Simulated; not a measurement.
## (Ge,Sn) mixing in the structure of Ge

Method: DFT PBE, scalar-relativistic, plane waves, PAW. Settings: 420 eV cutoff, 8×8×8 k-mesh, Gaussian smearing of 0.10 eV, no spin polarisation.

Reference structure (relaxed):

```xyz
6
Lattice="0.0000 2.8798 -2.8798 -5.7596 0.0000 0.0000 2.8798 2.8798 5.7596" Properties=species:S:1:pos:R:3 pbc="T T T"
Ge   -2.8798    2.8798    2.8798
Ge    0.0000    5.7596    2.8798
Ge    0.0000    2.8798    0.0000
Ge   -4.3197    1.4399   -1.4399
Ge   -1.4399    1.4399    1.4399
Ge    1.4399    4.3197    1.4399
```

Sn takes some of the 6 Ge sites (atoms counted from 1 in the order above); cell and atoms are relaxed within the symmetry of each ordered start. The mixing energy is per mixed site over the two end members in this structure and cell, which needn't be the stable phases, so a gain doesn't show that the mixture is stable. These are small ordered cells, not random alloys.

End members: Ge at 23.88 Å³/atom and Sn at 36.90 Å³/atom.

Do Ge and Sn mix with a gain or a cost in energy here?

With a cost in all cells computed: 24.9 meV/site at x = 0.167 (sites 4), 33.7 meV/site at x = 0.333 (sites 5 6), 33.9 meV/site at x = 0.333 (sites 2 6), 28.4 meV/site at x = 0.500 (sites 1 2 3), 47.3 meV/site at x = 0.500 (sites 3 4 5), 20.1 meV/site at x = 0.833 (sites 1 2 4 5 6).

How well does Vegard's rule hold for the volume?

The excess over the straight line is -0.76 % at x = 0.167, -1.16 % at x = 0.333, -1.37 % at x = 0.333, -1.06 % at x = 0.500, -1.24 % at x = 0.500, -0.66 % at x = 0.833.

Cost: 8 runs of about 25 core-minutes in all, on Intel Xeon 6975P-C (Granite Rapids) (shared hosts).